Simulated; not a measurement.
## Lattice dynamics at Γ of K2PdC2 (P-3m1)

Perturbation theory with PBEsol in a plane-wave code on the PBEsol cell, ground state and force constants on a 6×6×4 mesh. The values are computed, spin-unpolarised, and not measurements.

The symmetry is P-3m1 (No. 164, trigonal); conventional cell a = 5.080 Å, c = 5.235 Å, 23.40 Å³ an atom. K has 6 C at 2.98–3.43 Å; Pd has 2 C at 1.98 Å; C has 1 C at 1.27 Å and 1 Pd at 1.98 Å and 6 K at 2.98–3.43 Å.

```
K Pd C
1.0
     5.08041    0.00000    0.00000
    -2.54020    4.39976    0.00000
     0.00000    0.00000    5.23535
K Pd C
2 1 2
Direct
  0.66667 0.33333 0.72027
  0.33333 0.66667 0.27973
  0.00000 0.00000 0.00000
  0.00000 0.00000 0.62117
  0.00000 0.00000 0.37883
```

Optical modes without the longitudinal term:

| ω (cm⁻¹) | degeneracy | IR intensity, summed over the level ((D/Å)²/amu) |
| --- | --- | --- |
| 54 | 1 | 1.77 |
| 100 | 1 | 0.00 |
| 124 | 2 | 0.00 |
| 126 | 2 | 3.84 |
| 306 | 2 | 3.51 |
| 352 | 2 | 0.00 |
| 530 | 1 | 1.63 |
| 1846 | 1 | 0.00 |

All optical modes at Γ are real, from 54 to 1846 cm⁻¹ without the longitudinal term; this says nothing of other wave vectors. The long-range field leaves the highest mode where it is. By the program's warning the force constants, and with them frequencies and ε⁰, aren't converged on this mesh. Of the real levels 4 are infrared active, the strongest at 126 cm⁻¹.

The clamped-ion dielectric constant comes out as 3.61 along x and y, 9.21 along z. With the ions relaxed, ε⁰ is 6.2 along x and y, 20.6 along z. Born charges, averaged over directions: K +1.11, Pd -1.56, C -0.33 e.

For comparison, on the r2SCAN cell the mean ε∞ is 5.2 with PBE (ground state on 6×6×4; least gap 1.44 eV in its run on 6×6×6 and the special points).

The runs are scalar-relativistic, without spin-orbit coupling.

Run times: 6 timed runs behind this needed 2.8 s to 3.1 min of wall time each (median 9.5 s), on 4 threads of Arm Neoverse V2. For example: PBE band structure (5 atoms), 2.8 s; PBE relaxation (5 atoms), 4.8 s; PBEsol relaxation (5 atoms), 5.6 s; r2SCAN relaxation (5 atoms), 13 s; PBEsol phonon run, 3.1 min. Launch command: `dft run input.yaml --threads 4 --pin off --max-ram 5529MiB --backend cpu --events-out ev --progress --plain --runs-dir out`. Each time covers all that its run computed. The hosts were shared, so the times are rough. The program was a development build.
